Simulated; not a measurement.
Here is a calculation.

Contents of input.yaml:

```yaml
crystal:
  lattice:
    - [4.3113997005, 0.0, 0.0]
    - [-2.1556998503, 3.7337816665, 0.0]
    - [0.0, 0.0, 7.08878558]
  atoms:
    - { symbol: In, position: [0.3333333333, 0.6666666667, 0.00058814] }
    - { symbol: In, position: [0.6666666667, 0.3333333333, 0.50058814] }
    - { symbol: As, position: [0.3333333333, 0.6666666667, 0.37491186] }
    - { symbol: As, position: [0.6666666667, 0.3333333333, 0.87491186] }
hamiltonian:
  xc: r2scan
  pseudopotentials: { kind: paw }
kpoints:
  mp_grid: { grid: [7, 7, 4] }
  band_path:
    path:
      - [[0.0, 0.0, 0.0], [0.5, 0.0, 0.0], [0.3333333333, 0.3333333333, 0.0], [0.0, 0.0, 0.0], [0.0, 0.0, 0.5], [0.5, 0.0, 0.5], [0.3333333333, 0.3333333333, 0.5], [0.0, 0.0, 0.5]]
      - [[0.5, 0.0, 0.5], [0.5, 0.0, 0.0]]
      - [[0.3333333333, 0.3333333333, 0.0], [0.3333333333, 0.3333333333, 0.5]]
    npoints: 14
scf:
  occupations: { method: fermi_dirac, width: 0.05 }
  n_extra_bands: 10
output:
  forces: true
  stress: true
  eigenvalues: true
  fatbands: true
  write_density: true
  write_potential: true
  elf: true
  volumetric_format: npy
```

Potentials or basis: built-in PAW.

Launch:

```sh
$ dft run input.yaml --threads 2 --pin off --max-ram 5632MiB --backend cpu --events-out ev --progress --plain --runs-dir out
```

**Question.** Predict the pressure.

**Answer.** -0.1 GPa.

**Question.** What does it give for the band gap on the k mesh?

**Answer.** 0.13 eV, direct.

**Question.** Predict the band gap along the path.

**Answer.** 0.13 eV, direct.

**Question.** Estimate the largest force.

**Answer.** 0.003 eV/Å.

Forces on the atoms (eV/Å):
```
In   0.000  0.000  0.003
In   0.000  0.000  0.003
As   0.000  0.000 -0.003
As   0.000  0.000 -0.003
```

Caveat: spin-orbit coupling is left out, which moves the levels of the heavy elements; the PAW data sets come from PBE, with cores solved anew for the run's functional, which leaves a small shift of forces and pressure. r2SCAN opens gaps a little over a GGA but as a rule still falls short of measured ones.
